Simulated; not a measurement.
# KAsF$_{6}$: zone-centre modes

The calculation used an electronic-structure code, DFT PBEsol, scalar-relativistic, plane waves, PAW. Cutoff 420 eV, Γ-centred 6×6×6 k-points, Gaussian smearing of 0.05 eV. No spin polarisation.

Zero of the scan (relaxed at this level; it needn't be the usual structure):

```
CELL_PARAMETERS angstrom
3.74520 2.16229 2.40935
-3.74520 2.16229 2.40935
0.00000 -4.32459 2.40935
ATOMIC_POSITIONS crystal
K 0.50000 0.50000 0.50000
As 0.00000 0.00000 0.00000
F 0.25148 0.25148 0.92328
F 0.92328 0.25148 0.25148
F 0.25148 0.92328 0.25148
F 0.07672 0.74852 0.74852
F 0.74852 0.74852 0.07672
F 0.74852 0.07672 0.74852
```

Harmonic modes by finite displacements of 0.02 Å, without the LO–TO term.

Question: At this geometry, is the structure stable against these modes?

Answer: No: 1 mode is unstable, the strongest at 21i cm⁻¹.

Question: List the wavenumbers in cm⁻¹.

Answer: 21i, 0, 0, 0, 65, 65, 68, 68, 105, 230, 232, 232, 342, 343, 343, 352, 352, 373, 546, 546, 641, 652, 652, 656.

Cost: 1 run of about 3.3 core-minutes, on Arm Neoverse V2 (shared hosts).